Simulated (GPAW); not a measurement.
A calculation with GPAW 26.7.0 of MgTl (native input, Cartesian positions):

run.py

```python
from ase.io import read
from gpaw import PW
from gpaw.dft import DFT

atoms = read('MgTl.xyz')

dft = DFT(atoms,
          mode=PW(800),
          xc='PBE',
          kpts={'size': (7, 7, 7), 'gamma': True},
          occupations={'name': 'fermi-dirac', 'width': 0.05},
          nbands=21,
          convergence={'density': 1e-05, 'energy': 1e-05},
          maxiter=150,
          txt='gpaw.txt')
print(f'Energy: {dft.calculate_energy():.6f} eV')
print('Forces (eV/A):')
print(dft.calculate_forces().round(4))
print('Stress (eV/A^3):', dft.calculate_stress().round(6))
dft.write_gpw_file('gs.gpw')
```

MgTl.xyz

```xyz
2
Lattice="3.6280000000 0.0000000000 0.0000000000 0.0000000000 3.6280000000 0.0000000000 0.0000000000 0.0000000000 3.6280000000" Properties=species:S:1:pos:R:3 pbc="T T T"
Tl     1.8140000000      1.8140000000      1.8140000000
Mg     0.0000000000      0.0000000000      0.0000000000
```

Potentials or basis: GPAW PAW data sets (gpaw-data 1.2.1), pw.

Command:

```bash
$ OMP_NUM_THREADS=1 python run.py
```

Task: Write the same calculation in another form: ASE script, structure typed inline.

Result: As run:

File run.py:

```python
from ase import Atoms
from ase.dft.bandgap import bandgap
from ase.io import write
from ase.units import Bohr, GPa
from gpaw import GPAW, PW
from gpaw.elf import elf_from_dft_calculation

atoms = Atoms(['Tl', 'Mg'],
              cell=[[3.628, 0.0, 0.0],
                    [0.0, 3.628, 0.0],
                    [0.0, 0.0, 3.628]],
              scaled_positions=[[0.5, 0.5, 0.5],
                                [0.0, 0.0, 0.0]],
              pbc=True)

calc = GPAW(mode=PW(800),
            xc='PBE',
            kpts={'size': (7, 7, 7), 'gamma': True},
            occupations={'name': 'fermi-dirac', 'width': 0.05},
            nbands=21,
            convergence={'density': 1e-05, 'energy': 1e-05},
            maxiter=150,
            txt='gpaw.txt')
atoms.calc = calc
energy = atoms.get_potential_energy()
forces = atoms.get_forces()
stress = atoms.get_stress()
calc.write('gs.gpw')
write('result.traj', atoms)
print(f'Energy: {energy:.6f} eV')
print('Forces (eV/A):')
print(forces.round(4))
print('Stress (GPa):', (stress / GPa).round(3))
print('Fermi level:', round(calc.get_fermi_level(), 4), 'eV')
print(f'Gap: {bandgap(calc)[0]:.4f} eV, direct: {bandgap(calc, direct=True)[0]:.4f} eV')

# fields on the real-space grid
write('density.cube', atoms, data=calc.get_pseudo_density() * Bohr**3)
write('potential.cube', atoms, data=calc.get_electrostatic_potential())
write('elf.cube', atoms, data=elf_from_dft_calculation(calc).data)
```

Potentials or basis: GPAW PAW data sets (gpaw-data 1.2.1), pw.

The run is started by

```sh
$ OMP_NUM_THREADS=1 python run.py
```

Both were run:

|  | native input, Cartesian positions | ASE script, structure typed inline |
| --- | --- | --- |
| Pressure | 1.0 GPa | 1.0 GPa |
| Band gap on the k mesh | none (metal or under the smearing width) | none (metal or under the smearing width) |

Keys that steer only the numerical path or the files written may differ.

Of two timed runs behind this (PBE single point; inputs of 2 atoms), the shorter took 24 s of wall time and the longer 25 s, on one thread of Arm Neoverse N1. The hosts were shared, so the times are rough.
